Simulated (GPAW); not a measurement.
The system is CdTe.

```xyz
2
Lattice="0.0000 3.2050 3.2050 3.2050 0.0000 3.2050 3.2050 3.2050 0.0000" Properties=species:S:1:pos:R:3 pbc="T T T"
Te    4.8075    4.8075    4.8075
Cd    0.0000    0.0000    0.0000
```

```yaml
Program: GPAW 26.7.0
Task: relaxation of cell and atoms
Functional: revPBE
Dispersion: D3(BJ)
Potentials_or_basis: the program's PAW data sets (release 1.2.1) made for this functional
Cutoff: 600 eV
Basis: pw
k_mesh: 7 × 7 × 7
Occupations: fermi-dirac, width 0.05 eV
Spin: no spin polarisation
```

At the start: pressure 1.2 GPa; volume 32.92 Å³/atom.

Q: How do energy, volume and symmetry change on relaxing?

A: Over 8 steps the energy falls by 3.3 meV/atom and the volume is 33.90 Å³/atom (+3.0 %); space group F-43m (No. 216, to 0.05 Å).

Step by step:
| step | energy change (eV) | largest force (eV/Å) | pressure (GPa) | volume (Å³) |
| --- | --- | --- | --- | --- |
| 1 | 0.0000 | 0.0000 | 1.20 | 65.84 |
| 2 | -0.0017 | 0.0000 | 1.03 | 66.09 |
| 3 | -0.0042 | 0.0000 | 0.71 | 66.54 |
| 4 | -0.0062 | 0.0000 | 0.31 | 67.15 |
| 5 | -0.0066 | 0.0000 | -0.11 | 67.83 |
| 6 | -0.0066 | 0.0000 | -0.11 | 67.82 |
| 7 | -0.0066 | 0.0000 | -0.10 | 67.81 |
| 8 | -0.0066 | 0.0000 | -0.09 | 67.80 |

Final structure:
```
CELL_PARAMETERS angstrom
0.00000 3.23636 3.23636
3.23636 0.00000 3.23636
3.23636 3.23636 0.00000
ATOMIC_POSITIONS crystal
Te 0.75000 0.75000 0.75000
Cd 0.00000 0.00000 0.00000
```

Caveat: the real-space grid changes only in steps as the cell moves.

Timing: the revPBE+D3(BJ) cell relaxation behind this (2 atoms in its input) took 86 s of wall time on one thread of Arm Neoverse V2. The host was shared with other jobs.
